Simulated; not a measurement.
# Structures of NaNiO2: which is lowest?

Plane-wave DFT with scalar-relativistic PAW potentials, cutoff 500 eV, Γ-centred meshes chosen by cell and gap, Gaussian smearing with energies taken to zero width. Every cell was relaxed (cell and atoms) in a run of its own, within the symmetry of its start. Functional: r2SCAN.

Relaxed structures (starts from databases or built by putting these elements on another compound's sites):
A. R-3m, 4 atoms in the computed cell, a = 2.944 Å, c = 15.562 Å; sites (symmetry × multiplicity) Na -3m × 3, Ni -3m × 3, O 3m × 6; start: database
B. C2/m, 4 atoms in the computed cell, a = 5.335 Å, b = 2.823 Å, c = 5.553 Å, β = 110.9°; sites (symmetry × multiplicity) Na 2/m × 2, Ni 2/m × 2, O m × 4; start: database

Question: Rank them by energy. Could pressure change the order?

Answer:
```csv
structure,group,E − E(lowest) (meV/atom),V (Å³/atom),gap on mesh (eV)
B,C2/m,0.0,9.77,0.21
A,R-3m,25.6,9.73,0.00
```

B is lowest, 26 meV/atom under A. The two lowest differ in volume by under 3 %, too little for a first-order estimate of what pressure does to that pair (other pairs aren't weighed here); with rigid cells even 3 % in favour of the higher one would need about 14 GPa. Other structures may lie lower than all of these, and vibrations aren't counted.

The state reached may not be the lowest one. The cell holds one magnetic atom, so it can only be ferromagnetic; an antiferromagnetic order may lie lower. Magnetic cells started from one order each; another order can shift an energy by tens of meV per atom.

Time and hardware: of two timed runs behind this (r2SCAN cell relaxation; inputs of 4 atoms), the shorter took 8.9 min of wall time and the longer 10 min, on one thread of Arm Neoverse V2. Launch command: `dft run input.yaml --threads 1 --pin off --max-ram 2560MiB --backend cpu --events-out ev --progress --plain --runs-dir out`. The hosts were shared, and the program was a development build.
